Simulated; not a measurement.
Li₈ZrO₆ (R-3) from a database of computed structures, relaxed with r2SCAN. Space group R-3 (No. 148), trigonal; conventional cell a = 5.457 Å, c = 15.421 Å, 8.84 Å³ an atom. Around Li lie 4 O at 1.88–2.00 Å; around Li lie 6 O at 2.13–2.40 Å; around Zr lie 6 O at 2.12 Å; around O lie 6 Li at 1.88–2.40 Å and 1 Zr at 2.12 Å.

The questions ask for values computed with an electronic-structure code on this geometry. Non-magnetic throughout; all numbers are computed.

Given (6×6×6 mesh): The PBE gap is indirect, 5.01 eV (Γ to F), below the direct gap of 5.27 eV at k = (1/6, 1/3, -1/6).

(1) Estimate the gap with PBE+SOC on 6×6×6.

(2) How does the gap change from PBE to r2SCAN (6×6×6)?

(3) Estimate the gap with HSE06 on 4×4×4.

(4) What does PBE0 give for the gap (4×4×4 mesh)?

(5) What are ε∞ and the Born charges with r2SCAN?

(6) What do these levels agree on?

## Answers

(1) The PBE+SOC gap is indirect, 5.00 eV (Γ to F), below the direct gap of 5.26 eV at k = (1/6, 1/3, -1/6). The gap differs by -0.01 eV from PBE's.

(2) r2SCAN gives an indirect gap of 5.56 eV, from Γ to F; the least direct gap is 5.82 eV at k = (1/6, 1/3, -1/6). The gap differs by +0.55 eV from PBE's.

(3) The HSE06 gap is indirect, 6.65 eV (Γ to F), below the direct gap of 6.94 eV at k = (1/6, 1/3, -1/6). The gap differs by +1.64 eV from PBE's.

(4) The PBE0 gap is indirect, 7.42 eV (Γ to F), below the direct gap of 7.71 eV at k = (1/6, 1/3, -1/6). The gap differs by +2.41 eV from PBE's.

(5) The clamped-ion dielectric constant comes out as 3.17 along x and y, 3.26 along z. Born charges, averaged over directions: Li +0.97 to +1.03, Zr +4.65, O -2.09 e. The program notes that the ground state's band table doesn't vouch for all the bands that the response reads.

(6) r2SCAN covers 33 % of the step from PBE to HSE06. Spin-orbit coupling moves the least or the direct gap by up to 0.01 eV, so it can be left out where a tenth of an eV counts. All these functionals give a gap of the same kind, indirect.

Only the levels marked +SOC include spin-orbit coupling.

Coordinates of k points refer to the reciprocal vectors of the primitive cell of the runs.

The meshes of the hybrids are coarse, so their gaps aren't converged to the digits shown.

Time and hardware: 8 timed runs behind this (inputs of 15 atoms) needed 5.9 to 91 s of wall time each (median 34 s), on one NVIDIA H100 GPU, with 2 threads of AMD EPYC 7R13 (Zen 3). Among them: r2SCAN single point, 5.9 s; PBE band structure, 15 s; PBE relaxation, 23 s; r2SCAN relaxation, 39 s; HSE06 single point, 73 s; PBE0 single point, 91 s. The times give a sense of scale, and aren't a controlled comparison. The hosts were shared, so the times are rough. The program was a development build.
